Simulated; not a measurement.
The system is NiS2 (Vaesite).

```xyz
12
Lattice="5.6873 0.0000 0.0000 0.0000 5.6873 0.0000 0.0000 0.0000 5.6873" Properties=species:S:1:pos:R:3 pbc="T T T"
Ni    0.0000    2.8436    2.8436
Ni    2.8436    2.8436    0.0000
Ni    2.8436    0.0000    2.8436
Ni    0.0000    0.0000    0.0000
S     2.2493    0.5943    5.0930
S     0.5943    5.0930    2.2493
S     5.0930    2.2493    0.5943
S     3.4380    3.4380    3.4380
S     3.4380    5.0930    0.5943
S     5.0930    0.5943    3.4380
S     0.5943    3.4380    5.0930
S     2.2493    2.2493    2.2493
```

| Property | Result |
| --- | --- |
| Program | unnamed code |
| Task | relaxation of cell and atoms |
| Functional | PBEsol |
| Potentials or basis | built-in PAW |
| Cutoff | 420 eV (not typed: the program's choice for these potentials) |
| k mesh | 5 × 5 × 5 |
| Occupations | fermi-dirac, width 0.05 eV |
| Spin | collinear spin, ferromagnetic start |
| Starting moments | [1.0, 1.0, 1.0, 1.0, 0.0, 0.0, 0.0, 0.0, 0.0, 0.0, 0.0, 0.0] μB |

At the start: volume 15.33 Å³/atom.

Q: How do energy, volume and symmetry change on relaxing?

A: It ends after 6 steps and the volume is 14.00 Å³/atom (-8.7 %); space group Pa-3 (No. 205, to 0.05 Å); moment 0.00 μB per cell.

The path:
```tsv
step	energy change (eV)	largest force (eV/Å)	volume (Å³)
1	0.0000	0.4756	183.96
2	-0.4434	0.3677	173.71
3	-0.5342	0.1354	166.69
4	-0.5419	0.0331	168.05
5	-0.5422	0.0033	168.03
6	-0.5397	0.0033	168.03
```

Final structure:
```
Ni S
1.0
     5.51818    0.00000    0.00000
     0.00000    5.51818    0.00000
     0.00000    0.00000    5.51818
Ni S
4 8
Direct
  0.00000 0.50000 0.50000
  0.50000 0.50000 0.00000
  0.50000 0.00000 0.50000
  0.00000 0.00000 0.00000
  0.39045 0.10955 0.89045
  0.10955 0.89045 0.39045
  0.89045 0.39045 0.10955
  0.60955 0.60955 0.60955
  0.60955 0.89045 0.10955
  0.89045 0.10955 0.60955
  0.10955 0.60955 0.89045
  0.39045 0.39045 0.39045
```

Caveat: the plane-wave basis is chosen anew once the cell has moved, so the energies of steps on either side of that aren't comparable; the PAW data sets come from PBE, with cores solved anew for the run's functional, which leaves a small shift of forces and pressure; the starting moments weren't kept.

The PBEsol cell relaxation behind this (12 atoms in its input) took 44 s of wall time on 4 threads of Intel Xeon Platinum 8259CL (Skylake/Cascade Lake), with a peak memory of 0.83 GiB. Command: `dft run input.yaml --threads 4 --pin off --max-ram 11264MiB --backend cpu --events-out ev --progress --plain --runs-dir out`. The host was shared, and the program was a development build.
